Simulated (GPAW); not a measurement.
# GaSe (R3m) in GPAW: single point with PBE

Aim: the single point of GaSe with PBE.

Everything below comes from runs of GPAW 26.7.0. Logs are shortened: lines on timing, memory, paths and dates and some standing lists are left out, and cuts for length are marked. The log counts tension as positive stress, the text compression.

## 1. The structure

The structure is trigonal, space group R3m (No. 160). Conventional cell: a = 3.774 Å, b = 3.774 Å, c = 26.114 Å, α = 90.00°, β = 90.00°, γ = 120.00°. Around Se (site symmetry 3m) lie 3 Ga at 2.47 Å. Se (site symmetry 3m) is surrounded by 3 Ga at 2.47 Å. Around Ga (site symmetry 3m) lie 1 Ga at 2.44 Å and 3 Se at 2.47 Å. Ga (site symmetry 3m) is surrounded by 1 Ga at 2.44 Å and 3 Se at 2.47 Å.

Measurements of this composition are mostly on another form, of space group No. 187.

## 2. Single point, PBE

run.py reads:

```python
from ase.dft.bandgap import bandgap
from ase.io import read, write
from ase.units import GPa
from gpaw import GPAW, PW

atoms = read('GaSe.xyz')

calc = GPAW(mode=PW(500),
            xc='PBE',
            kpts={'size': (7, 7, 7), 'gamma': True},
            occupations={'name': 'fermi-dirac', 'width': 0.05},
            nbands=20,
            maxiter=120,
            txt='gpaw.txt')
atoms.calc = calc
energy = atoms.get_potential_energy()
forces = atoms.get_forces()
stress = atoms.get_stress()
calc.write('gs.gpw')
write('result.traj', atoms)
print(f'Energy: {energy:.6f} eV')
print('Forces (eV/A):')
print(forces.round(4))
print('Stress (GPa):', (stress / GPa).round(3))
print('Fermi level:', round(calc.get_fermi_level(), 4), 'eV')
print(f'Gap: {bandgap(calc)[0]:.4f} eV, direct: {bandgap(calc, direct=True)[0]:.4f} eV')
```

GaSe.xyz reads:

```xyz
4
Lattice="1.8870902652 1.0895120726 8.7046986292 -1.8870902652 1.0895120726 8.7046986292 0.0000000000 -2.1790241452 8.7046986292" Properties=species:S:1:pos:R:3 pbc="T T T"
Se     0.0000000000      0.0000000000     15.0410577612
Se     0.0000000000      0.0000000000     19.7859289216
Ga     0.0000000000      0.0000000000     24.9008224579
Ga     0.0000000000      0.0000000000      1.2224906610
```

Potentials or basis: GPAW PAW data sets (gpaw-data 1.2.1), pw.

Started as:

```
OMP_NUM_THREADS=1 python run.py
```

gpaw.txt:

```text
__  _  _
 | _ |_)|_||  |
 |__||  | ||/\| - 26.7.0

Input parameters:
  mode=PW(ecut=500.0),
  kpts=MonkhorstPack(size=(7, 7, 7), gamma=True),
  maxiter=120,
  nbands=20,
  occupations=Occupations(name='fermi-dirac', width=0.05),
  xc=XC(name='PBE')

Diagonalizing LCAO Hamiltonian
Converting LCAO to pw mode

       Ga

       Se

       Se

       Ga

Atoms  # Å, Bohr magnetons
|   | symbol |        x |        y |         z |    initial magnetic moments |
|---|--------|----------|----------|-----------|-----------------------------|
| 0 |     Se | 0.000000 | 0.000000 | 15.041058 | ( 0.0000,  0.0000,  0.0000) |
| 1 |     Se | 0.000000 | 0.000000 | 19.785929 | ( 0.0000,  0.0000,  0.0000) |
| 2 |     Ga | 0.000000 | 0.000000 | 24.900822 | ( 0.0000,  0.0000,  0.0000) |
| 3 |     Ga | 0.000000 | 0.000000 |  1.222491 | ( 0.0000,  0.0000,  0.0000) |

Unit cell  # Å
| periodic |         x |         y |        z |  lengths |    angles |
|----------|-----------|-----------|----------|----------|-----------|
|      yes |  1.887090 |  1.089512 | 8.704699 | 8.973289 | 24.279965 |
|      yes | -1.887090 |  1.089512 | 8.704699 | 8.973289 | 24.279965 |
|      yes |  0.000000 | -2.179024 | 8.704699 | 8.973289 | 24.279965 |

Number of symmetries: 6
Symmetry operations  # r_c * U_cc + t_c -> r_c
|   | kind |            matrix            |
|---|------|------------------------------|
| 0 |  E   |  1, 0, 0,  0, 1, 0,  0, 0, 1 |
| 1 |  σ   |  1, 0, 0,  0, 0, 1,  0, 1, 0 |
| 2 |  σ   |  0, 1, 0,  1, 0, 0,  0, 0, 1 |
| 3 |  C3  |  0, 1, 0,  0, 0, 1,  1, 0, 0 |
| 4 |  C3  |  0, 0, 1,  1, 0, 0,  0, 1, 0 |
| 5 |  σ   |  0, 0, 1,  0, 1, 0,  1, 0, 0 |

BZ-sampling:
  Number of BZ points: 343
  Number of IBZ points: 44

  Monkhorst-Pack size: [7, 7, 7]
  Monkhorst-Pack shift: [0, 0, 0]

K-points  # in reciprocal-cell coordinates
|     |                                coordinates |     weight |
|-----|--------------------------------------------|------------|
|   0 | (  0.00000000,   0.00000000,   0.00000000) | 0.00291545 |
|   1 | (  0.14285714,   0.00000000,  -0.14285714) | 0.01749271 |
|   2 | (  0.14285714,   0.00000000,   0.00000000) | 0.01749271 |
|   3 | (  0.14285714,   0.14285714,  -0.14285714) | 0.01749271 |
|   4 | (  0.14285714,   0.14285714,   0.00000000) | 0.01749271 |
|   5 | (  0.14285714,   0.14285714,   0.14285714) | 0.00583090 |
|   6 | (  0.28571429,  -0.14285714,  -0.14285714) | 0.01749271 |
|   7 | (  0.28571429,   0.00000000,  -0.28571429) | 0.01749271 |
|   8 | (  0.28571429,   0.00000000,  -0.14285714) | 0.03498542 |
|   9 | (  0.28571429,   0.00000000,   0.00000000) | 0.01749271 |
| ... |                                            |            |
|  43 | (  0.42857143,   0.42857143,   0.42857143) | 0.00583090 |

Plane wave coefficients: 2744
Cutoff: 500.0 eV

Spin-components: 1 (collinear spins)
Bands:           20
Projectors:      20
Spin-degeneracy: 2
Datatype:        complex128

Parallelization:
  kpt:    1
  domain: 1
  band:   1

Density:
  Valence electrons: 18.0
  Components: 1
  Grid points: [48 48 48]
  Charge: 0.0  # |e|

Potential:
  Grid points: [48 48 48]

species:
  Se:
    name:    Selenium
    Z:       34.0
    valence: 6
    core:    28
    charge:  0.0  # [|e|]
    compensation charges:
      type: gauss
      rc: 0.27  # [Å]
      lmax: 2
    cutoffs:
      filter: 1.77  # [Å]
      core: 2.67  # [Å]
    projectors
    | kind |    occ | energy [eV] | rcut [Å] |
    |------|--------|-------------|----------|
    |   4s |  2.000 |     -17.277 |    0.847 |
    |   4p |  4.000 |      -6.512 |    1.005 |
    |    s |        |       9.935 |    0.847 |
    |    p |        |      20.699 |    1.005 |
    |    d |        |       0.000 |    0.847 |

    Using partial waves for Se as LCAO basis

  Ga:
    name:    Gallium
    Z:       31.0
    valence: 3
    core:    28
    charge:  0.0  # [|e|]
    compensation charges:
      type: gauss
      rc: 0.37  # [Å]
      lmax: 2
    cutoffs:
      filter: 2.06  # [Å]
      core: 4.17  # [Å]
    projectors
    | kind |    occ | energy [eV] | rcut [Å] |
    |------|--------|-------------|----------|
    |   4s |  2.000 |      -8.945 |    1.164 |
    |   4p |  1.000 |      -2.580 |    1.164 |
    |    s |        |      18.266 |    1.164 |
    |    p |        |      24.631 |    1.164 |
    |    d |        |       0.000 |    1.164 |

    Using partial waves for Ga as LCAO basis

Reference energy: -237976.407319  # eV

eigensolver:
  PPCG
  Converge bands: occupied
  niter=2

density mixing:
  MSR1-Mixer
  Pratt-step length: 0.05
  Maximum mixing coefficient: 0.75
  Old densities: 10
  SVD Regularization: 0.005
  Good broyden scale: 1.0
  Trust region scale: 1.0
  Backstep threshold: 4.0
  History deletion threshold: 6.0
  Fourier metric: weight=20.0, sigma=0.015

occupation numbers:
  Fermi-Dirac:
    width: 0.0500  # eV

poisson solver:
  ecut: 4000.0  # eV

xc functional:
  name: PBE with 2 nearest neighbor stencil

convergence criteria:
- Maximum [total energy] change in last 3 cyles: 0.0005 eV / valence electron
- Maximum integral of absolute [dens]ity change: 0.0001 electrons / valence electron
- Maximum integral of absolute [eigenst]ate change: 4e-08 eV^2 / valence electron
maximum number of iterations: 120

SCF iterations
|iter     | |      energy | eigst |  dens |
|---------|-|-------------|-------|-------|
|iter:   1| |  -15.300272 | -0.50 |       |
|iter:   2| |  -15.275288 | -2.39 | -0.98 |
|iter:   3| |  -15.206591 | -2.20 | -1.01 |
|iter:   4| |  -15.203529 | -2.36 | -1.45 |
|iter:   5| |  -15.145522 | -3.03 | -1.54 |
|iter:   6| |  -15.145971 | -4.70 | -2.27 |
|iter:   7| |  -15.146041c| -5.68 | -2.83 |
|iter:   8| |  -15.146045c| -6.83 | -3.52 |
|iter:   9| |  -15.146045c| -7.95c| -4.12c|

Converged in 9 steps
Energy contributions relative to reference atoms: (reference = -237976.407319)

Energy contributions:
  Kinetic:          42.427347
  Coulomb:         -38.287609
  Zero:             -0.009455
  External:          0.000000
  Xc:              -19.276329
  Entropy:          -0.000000
  Spinorbit:         0.000000
  ----------------------------
  Free energy:     -15.146045
  Extrapolated:    -15.146045

dipole moment: (-0.000000, 0.000000, 20.306530)  # |e|*Ang

Fermi level: 4.150
Eigenvalues  # (at kpt = [0.000, 0.000, 0.000])
| band index |      eig [eV] | occ [0-2] |
|------------|---------------|-----------|
|          0 |       -10.350 |     2.000 |
|          1 |       -10.146 |     2.000 |
|          2 |        -3.076 |     2.000 |
|          3 |        -0.057 |     2.000 |
|          4 |         2.394 |     2.000 |
|          5 |         2.394 |     2.000 |
[... 9 lines left out ...]
|         15 |        10.130 |     0.000 |
|         16 |        10.380 |     0.000 |
|        ... |               |           |
|         19 |        13.096 |     0.000 |

Gap: 1.454 eV
Transition (v -> c):
  (s=0, k=43, n=8, [0.43, 0.43, 0.43]) -> (s=0, k=43, n=9, [0.43, 0.43, 0.43])
No difference between direct/indirect transitions

Forces  # eV/Ang
|       x |       y |        z |
|---------|---------|----------|
| 0.00000 | 0.00000 | -0.38113 |  # Se   0
| 0.00000 | 0.00000 |  0.38919 |  # Se   1
| 0.00000 | 0.00000 |  0.11082 |  # Ga   2
| 0.00000 | 0.00000 | -0.11820 |  # Ga   3

Stress tensor  # eV/Ang^3
|         x |         y |         z |
|-----------|-----------|-----------|
| -0.015239 |  0.000000 |  0.000000 |
|  0.000000 | -0.015239 | -0.000000 |
|  0.000000 | -0.000000 | -0.015187 |

# Writing to gs.gpw (mode='')
```

Wall time 7.4 min (1 thread of Intel Xeon at 2.50GHz (Skylake/Cascade Lake), shared host); peak memory 0.33 GiB.

Results:

```yaml
Free_energy: -15.1460 eV
Pressure: 2.4 GPa
Largest_force: 0.389 eV/Å
Band_gap_on_the_k_mesh: 1.45 eV, direct
```

Forces on the atoms (eV/Å):
```
Se   0.000  0.000 -0.381
Se   0.000  0.000  0.389
Ga   0.000  0.000  0.111
Ga   0.000  0.000 -0.118
```

Caveat: the cutoff is short for stress and forces, so pressures can be off by a GPa or more; an odd mesh through Γ misses points on the zone boundary, where band edges often lie; the program warned that so skewed a cell can give wrong results.
